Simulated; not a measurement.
Input for the program (plane-wave DFT, PAW):

```yaml
crystal:
  lattice:
    - [5.0722, 0.0, 0.0]
    - [0.0, 4.4704, 0.0]
    - [0.0, 0.0, 7.5309]
  atoms:
    - { symbol: Se, position: [0.5, 0.2516, 0.0] }
    - { symbol: Se, position: [0.5, 0.7484, 0.5] }
    - { symbol: Se, position: [0.0, 0.1219, 0.3748] }
    - { symbol: Se, position: [0.0, 0.8781, 0.8748] }
    - { symbol: O, position: [0.247, 0.152, 0.841] }
    - { symbol: O, position: [0.753, 0.848, 0.341] }
    - { symbol: O, position: [0.753, 0.152, 0.841] }
    - { symbol: O, position: [0.247, 0.848, 0.341] }
    - { symbol: O, position: [0.5, 0.62, 0.961] }
    - { symbol: O, position: [0.5, 0.38, 0.461] }
    - { symbol: O, position: [0.0, 0.746, 0.672] }
    - { symbol: O, position: [0.0, 0.254, 0.172] }
basis:
  ecutwfc: 420
kpoints:
  mp_grid: { grid: [4, 4, 4] }
hamiltonian:
  xc: pbe
  dispersion: d3bj
scf:
  occupations: { method: gaussian, width: 0.1 }
output:
  forces: true
  stress: true
  eigenvalues: true
```

Run as
```bash
dft run input.yaml --threads 2 --pin off --max-ram 5120MiB --backend cpu --events-out ev --progress --plain --runs-dir out
```

Level of theory: DFT PBE+D3(BJ), scalar-relativistic, plane waves, PAW.

Abridged output:

```
Pseudopotentials: kind: paw
Pseudopotential: Se, paw, valence charge 16, recommended cutoff 420 eV (normal)
Pseudopotential: O, paw, valence charge 6, recommended cutoff 420 eV (normal)
Functional definition: PBE
Crystal: 12 atoms, lattice volume = 170.761 Å³
Basis set: ecut = 420 eV, 3363 PW (Γ), exchange–correlation on 72×60×108 points (8 copies of the dense FFT grid, shifted against one another)
Bands: 68, of which v1, the nominal top of the filled ones, is band 56 counted from 1 (55 counted from 0)
Symmetry: 4 space group operations
Space group: Pmc21 (ITA 26), of the structure as read, at distance tolerance 5.5e-5 Å
k-points: 27 of 64 (time reversal used)
Initial density: superposition of atomic densities (neutral atoms: chi_scale 0, normalization atom), corrected by the library's trained network
Initial wavefunctions: pseudopotential atomic-orbital guess
Functional: x = pbe(κ = 0.804, μ = 0.21951497), c = pbe(β = 0.06672455)
SCF iter   1: F=—  HF=-26405.741058 eV  |F-HF|=—  |Δ(HF+E_count)|=         —  Δρ=2.60e-3  dr2=5.34e-3  ethr=1.77e-3  ⟨swp⟩=6.4  Hψ=7459  notcnv=0
SCF iter   2: F=—  HF=-26405.745097 eV  |F-HF|=—  |Δ(HF+E_count)|=   4.04e-3  Δρ=1.43e-3  dr2=1.45e-3  ethr=4.77e-6  ⟨swp⟩=2.0  Hψ=3533  notcnv=0
SCF iter   3: F=—  HF=-26405.746520 eV  |F-HF|=—  |Δ(HF+E_count)|=   1.42e-3  Δρ=7.09e-4  dr2=4.70e-4  ethr=1.29e-6  ⟨swp⟩=2.0  Hψ=2298  notcnv=0
automatic band count: iteration 3 solves 65 bands in place of 68: the levels show a gap, and the empty bands left out lie too high to hold charge; the band table lists the bands solved (type scf.n_extra_bands for more)
SCF iter   4: F=—  HF=-26405.746988 eV  |F-HF|=—  |Δ(HF+E_count)|=   4.68e-4  Δρ=1.52e-4  dr2=3.25e-5  ethr=4.19e-7  ⟨swp⟩=2.1  Hψ=2554  notcnv=0
SCF iter   5: F=—  HF=-26405.746973 eV  |F-HF|=—  |Δ(HF+E_count)|=   1.49e-5  Δρ=7.28e-5  dr2=8.33e-6  ethr=2.90e-8  ⟨swp⟩=2.0  Hψ=3196  notcnv=0
SCF iter   6: F=—  HF=-26405.746979 eV  |F-HF|=—  |Δ(HF+E_count)|=   5.50e-6  Δρ=3.89e-5  dr2=2.24e-6  ethr=7.44e-9  ⟨swp⟩=2.0  Hψ=2488  notcnv=0
SCF iter   7: F=—  HF=-26405.746979 eV  |F-HF|=—  |Δ(HF+E_count)|=   4.98e-7  Δρ=1.42e-5  dr2=2.91e-7  ethr=2.00e-9  ⟨swp⟩=2.0  Hψ=2496  notcnv=0
SCF iter   8: F=—  HF=-26405.746979 eV  |F-HF|=—  |Δ(HF+E_count)|=   1.19e-7  Δρ=8.41e-6  dr2=1.04e-7  ethr=8.93e-11  ⟨swp⟩=6.7  Hψ=6353  notcnv=0
SCF iter   9: F=-26405.746979 eV  HF=-26405.746979 eV  |F-HF|=4.00e-11  |Δ(HF+E_count)|=   1.64e-8  Δρ=2.96e-6  dr2=1.35e-8  ethr=8.93e-11  ⟨swp⟩=4.0  Hψ=5521  notcnv=0
SCF 1 converged in 9 iterations: F = -26405.746979 eV  dr2 = 1.35e-8
SCF converged after 9 iterations
Free energy (F): -26405.746979 eV
Harris-Foulkes:  -26405.746979 eV  (|F-HF|=4.00e-11)
Internal energy: -26405.746979 eV  (E = F + TS)
E sigma→0 (E₀):  -26405.746979 eV
Fermi energy:    7.141458 eV
--- Per-component energies (eV) ---
  E_band       = -1905.320427
  E_kinetic    = 1861.940751
  E_local      = -13951.450364  (includes V_loc(G=0)·N_el)
  E_nonlocal   = -1967.479777
  E_hartree    = 6365.259807
  E_xc         = -998.861001
  E_vxc        = -1135.334411  (∫ρ·V_xc dr)
  E_paw        = -8927.927807  (= ΣΔE_a)
  E_vpaw       = 556.464614  (= ΣTr[D̂ρ^β])
  E_aug_tail   = 0.016716  (compensation charges beyond the density's cutoff)
  E_ewald      = -8785.244675
  E_disp       = -2.000629  (pairwise vdW)
  E_smearing   =  0.000000  (= −TS)
--- Forces (eV/Å), atoms counted from 1 ---
  atom   1  Se     0.00000000     1.21456919     0.45123642
  atom   2  Se     0.00000000    -1.21456919     0.45123642
  atom   3  Se     0.00000000     1.34060473     0.92191511
  atom   4  Se     0.00000000    -1.34060473     0.92191511
  atom   5  O      0.66670474     0.73621999    -0.49819240
  atom   6  O     -0.66670474    -0.73621999    -0.49819240
  atom   7  O     -0.66670474     0.73621999    -0.49819240
  atom   8  O      0.66670474    -0.73621999    -0.49819240
  atom   9  O      0.00000000    -1.12882629     0.14461168
  atom  10  O      0.00000000     1.12882629     0.14461168
  atom  11  O      0.00000000    -0.20212310    -0.52139246
  atom  12  O      0.00000000     0.20212310    -0.52139246
--- Stress (GPa, compression-positive) ---
        5.327539       0.000000       0.000000
        0.000000       1.260581       0.000000
        0.000000       0.000000       3.579938
  P = ⅓ Tr σ = 3.3894 GPa (33.894 kbar)
--- Band table (eV; the first three rows and the last of 27) ---
  k-point 0: bands = ["-43.9695", "-43.9695", "-43.9588", "-43.9588", "-43.8296", "-43.8296", "-43.8263", "-43.8263", "-43.8243", "-43.8243", "-43.8110", "-43.8109", "-43.7664", "-43.7664", "-43.6812", "-43.6810", "-43.6718", "-43.6717", "-43.6063", "-43.6063", "-16.1124", "-15.8765", "-13.6113", "-13.4545", "-13.0480", "-13.0077", "-12.2484", "-12.1898", "-7.3446", "-7.3221", "-4.3429", "-3.2924", "-1.3758", "-1.1424", "-1.1165", "-1.0625", "-0.2282", "0.1922", "0.9481", "1.2078", "1.2399", "1.5455", "2.5354", "2.7555", "3.0566", "3.2747", "3.3554", "3.5944", "3.9322", "4.1473", "4.1998", "4.4817", "4.5576", "4.6414", "4.7559", "5.0121", "8.9806", "9.0312", "9.8165", "10.0480", "10.4888", " ...
  k-point 1: bands = ["-43.9695", "-43.9695", "-43.9588", "-43.9588", "-43.8296", "-43.8296", "-43.8263", "-43.8263", "-43.8243", "-43.8243", "-43.8110", "-43.8109", "-43.7664", "-43.7664", "-43.6812", "-43.6810", "-43.6717", "-43.6717", "-43.6063", "-43.6063", "-16.0808", "-15.9144", "-13.5827", "-13.4723", "-13.0421", "-13.0137", "-12.2423", "-12.2009", "-7.3422", "-7.3262", "-4.2171", "-3.4869", "-1.3335", "-1.1125", "-1.1095", "-1.0733", "-0.1781", "0.1218", "1.0336", "1.2155", "1.2381", "1.4459", "2.6193", "2.7415", "3.1033", "3.2599", "3.3681", "3.4953", "3.9511", "4.1375", "4.2238", "4.5283", "4.5428", "4.6949", "4.7170", "4.9537", "8.9575", "9.0000", "9.8039", "9.9443", "10.6423", "1 ...
  k-point 2: bands = ["-43.9695", "-43.9695", "-43.9588", "-43.9588", "-43.8296", "-43.8296", "-43.8263", "-43.8263", "-43.8243", "-43.8243", "-43.8109", "-43.8109", "-43.7664", "-43.7664", "-43.6811", "-43.6811", "-43.6717", "-43.6717", "-43.6063", "-43.6063", "-16.0007", "-16.0007", "-13.5221", "-13.5221", "-13.0280", "-13.0280", "-12.2241", "-12.2241", "-7.3351", "-7.3351", "-3.8836", "-3.8836", "-1.2270", "-1.2270", "-1.0570", "-1.0570", "-0.0388", "-0.0388", "1.2294", "1.2294", "1.2369", "1.2369", "2.7193", "2.7193", "3.1977", "3.1977", "3.3785", "3.3785", "4.0247", "4.0247", "4.4235", "4.4235", "4.6243", "4.6243", "4.8143", "4.8143", "8.9514", "8.9514", "9.8277", "9.8277", "10.7902", " ...
  k-point 26: bands = ["-43.9694", "-43.9694", "-43.9588", "-43.9588", "-43.8296", "-43.8296", "-43.8262", "-43.8262", "-43.8246", "-43.8246", "-43.8109", "-43.8109", "-43.7663", "-43.7663", "-43.6811", "-43.6811", "-43.6717", "-43.6717", "-43.6063", "-43.6063", "-15.2278", "-15.2278", "-14.8087", "-14.8087", "-12.5268", "-12.5268", "-12.5163", "-12.5163", "-5.8929", "-5.8929", "-5.5923", "-5.5923", "-1.2980", "-1.2980", "-1.0831", "-1.0831", "0.4456", "0.4456", "1.6185", "1.6185", "1.9765", "1.9765", "2.1512", "2.1512", "3.1102", "3.1102", "3.4187", "3.4187", "4.2840", "4.2840", "4.4737", "4.4737", "4.6150", "4.6150", "4.6355", "4.6355", "9.3499", "9.3499", "9.9395", "9.9395", "10.4753", "1 ...
```

The calculation finished and met its thresholds.

Time: 16 s on 2 threads of Arm Neoverse V1 (shared host), peak memory 0.52 GiB.

The k mesh is coarse.